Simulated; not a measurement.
Computed with an electronic-structure code, DFT PBE, scalar-relativistic, plane waves, PAW.

Structure of ZrGa$_{3}$:

```yaml
crystal:
  lattice:
    - [-1.95838, 1.95838, 4.59003]
    - [1.95838, -1.95838, 4.59003]
    - [1.95838, 1.95838, -4.59003]
  atoms:
    - { symbol: Zr, position: [0.00000, 0.00000, 0.00000] }
    - { symbol: Ga, position: [0.50000, 0.50000, 0.00000] }
    - { symbol: Ga, position: [0.75000, 0.25000, 0.50000] }
    - { symbol: Ga, position: [0.25000, 0.75000, 0.50000] }
```

Cutoff 420 eV; k points 14×14×14 on the computed 4-atom cell (Γ-centred); Gaussian smearing, width 0.10 eV; no spin polarisation.

Levels along Γ–X–P–N–Γ–M–S | S0–Γ | X–R | G–M, in eV from the Fermi level, sorted by energy at each point. Points in fractions of the primitive reciprocal vectors: Γ (0.000 0.000 0.000), X (0.000 0.000 0.500), P (0.250 0.250 0.250), N (0.000 0.500 0.000), M (0.500 0.500 -0.500), S (0.296 0.704 -0.296), S0 (-0.296 0.296 0.296), R (-0.091 0.091 0.500), G (0.500 0.500 -0.091).
```tsv
point	k (1/Å, with 2π)	band 22	band 23	band 24	band 25	band 26	band 27	band 28
Γ	0.000	-2.68	-1.42	-1.28	-1.28	-0.23	1.80	2.25
-	0.162	-2.79	-2.09	-1.51	-1.18	0.73	0.73	2.43
-	0.324	-3.09	-3.01	-1.71	-1.01	-0.55	2.10	2.85
-	0.486	-3.92	-3.22	-1.92	-1.47	-0.96	3.00	3.12
-	0.648	-4.14	-3.37	-2.06	-1.67	-1.05	1.80	3.17
-	0.810	-4.66	-3.46	-2.14	-1.66	-1.17	1.04	3.19
-	0.972	-5.17	-3.51	-2.18	-2.17	-1.24	1.51	3.05
X	1.134	-5.38	-3.53	-2.52	-2.18	-1.27	2.23	2.99
-	1.183	-5.38	-3.58	-2.46	-2.17	-1.28	2.25	2.99
-	1.232	-5.38	-3.68	-2.30	-2.14	-1.33	2.31	2.75
-	1.281	-5.39	-3.81	-2.10	-2.10	-1.39	2.42	2.44
-	1.330	-5.40	-3.92	-2.04	-1.89	-1.48	2.12	2.55
-	1.379	-5.41	-4.01	-1.96	-1.70	-1.57	1.85	2.70
-	1.428	-5.42	-4.07	-1.87	-1.68	-1.56	1.67	2.87
P	1.476	-5.43	-4.09	-1.78	-1.78	-1.51	1.61	2.99
-	1.591	-5.29	-3.74	-1.91	-1.82	-1.38	1.60	2.70
-	1.706	-5.00	-3.08	-2.19	-1.83	-1.09	1.40	2.78
-	1.820	-4.66	-2.87	-1.99	-1.77	-0.70	1.10	2.82
-	1.935	-4.34	-3.18	-1.66	-1.24	-0.25	0.96	2.76
-	2.050	-4.09	-3.48	-1.51	-0.68	0.22	1.22	2.72
-	2.164	-3.94	-3.67	-1.39	-0.49	0.62	1.99	2.67
N	2.279	-3.88	-3.73	-1.34	-0.46	0.78	2.62	2.63
-	2.403	-4.04	-3.47	-1.28	-0.53	0.60	2.23	2.72
-	2.528	-4.13	-3.06	-1.11	-0.75	0.24	1.79	2.46
-	2.652	-4.04	-2.60	-1.08	-0.91	-0.04	1.44	2.35
-	2.777	-3.66	-2.22	-1.40	-0.91	0.07	1.29	2.21
-	2.901	-3.02	-2.10	-1.49	-1.09	0.55	1.14	1.83
-	3.026	-2.68	-1.78	-1.43	-1.23	0.36	1.21	2.05
Γ	3.151	-2.68	-1.42	-1.28	-1.28	-0.23	1.80	2.25
-	3.248	-2.37	-1.53	-1.26	-1.26	-0.04	1.80	2.23
-	3.346	-1.77	-1.75	-1.21	-1.21	0.38	1.80	2.15
-	3.444	-2.00	-1.12	-1.12	-1.12	0.93	1.81	2.00
-	3.542	-2.19	-1.02	-1.02	-0.63	1.55	1.80	1.80
-	3.640	-2.33	-0.90	-0.90	-0.34	1.59	1.59	1.83
-	3.737	-2.42	-0.81	-0.81	-0.21	1.43	1.43	1.83
M	3.835	-2.44	-0.78	-0.78	-0.18	1.36	1.36	1.84
-	3.929	-2.64	-0.88	-0.79	0.06	1.26	1.36	1.80
-	4.023	-3.16	-0.93	-0.83	0.45	1.00	1.36	1.72
-	4.116	-3.84	-0.91	-0.86	0.66	0.84	1.35	1.70
-	4.210	-4.56	-1.01	-0.73	0.29	1.21	1.31	1.65
-	4.304	-5.25	-1.14	-0.64	-0.08	1.14	1.24	1.59
-	4.397	-5.76	-1.24	-0.75	-0.42	0.93	1.12	1.96
S	4.491	-5.80	-1.31	-1.12	-0.73	0.94	1.07	2.30
S0	4.491	-5.80	-1.31	-1.12	-0.73	0.94	1.07	2.30
-	4.627	-5.24	-1.79	-1.30	-1.13	0.57	1.58	2.63
-	4.762	-4.50	-2.40	-1.47	-1.14	0.12	2.06	2.63
-	4.897	-3.94	-2.67	-1.76	-0.82	-0.33	1.89	2.43
-	5.033	-3.96	-2.30	-1.99	-0.72	-0.34	1.61	2.23
-	5.168	-3.50	-2.10	-1.78	-1.02	0.30	1.52	1.63
-	5.304	-2.81	-1.83	-1.49	-1.22	0.50	1.08	1.99
Γ	5.439	-2.68	-1.42	-1.28	-1.28	-0.23	1.80	2.25
X	5.439	-5.38	-3.53	-2.52	-2.18	-1.27	2.23	2.99
-	5.469	-5.40	-3.50	-2.55	-2.16	-1.26	2.21	3.01
-	5.498	-5.47	-3.40	-2.62	-2.10	-1.26	2.17	3.05
-	5.528	-5.45	-3.26	-2.71	-2.03	-1.24	2.12	3.08
-	5.557	-5.44	-3.08	-2.82	-1.96	-1.22	2.05	3.01
-	5.587	-5.42	-2.93	-2.87	-1.88	-1.20	1.98	2.90
-	5.616	-5.39	-3.04	-2.64	-1.81	-1.17	1.91	2.79
R	5.646	-5.36	-3.15	-2.40	-1.73	-1.13	1.84	2.69
G	5.646	-5.36	-3.15	-2.40	-1.73	-1.13	1.84	2.69
-	5.778	-5.16	-3.58	-1.36	-1.22	-0.90	1.53	2.35
-	5.911	-4.86	-3.70	-0.93	-0.57	-0.03	1.28	2.28
-	6.043	-4.45	-3.41	-0.43	-0.15	0.80	1.06	2.06
-	6.176	-3.95	-2.81	0.05	0.32	0.74	1.11	1.76
-	6.309	-3.37	-2.06	0.22	0.31	0.80	1.24	1.64
-	6.441	-2.77	-1.28	-0.42	0.13	1.20	1.33	1.75
M	6.574	-2.44	-0.78	-0.78	-0.18	1.36	1.36	1.84
```

Cost: 1 run of about 1.8 core-minutes, on Arm Neoverse V2 (shared hosts).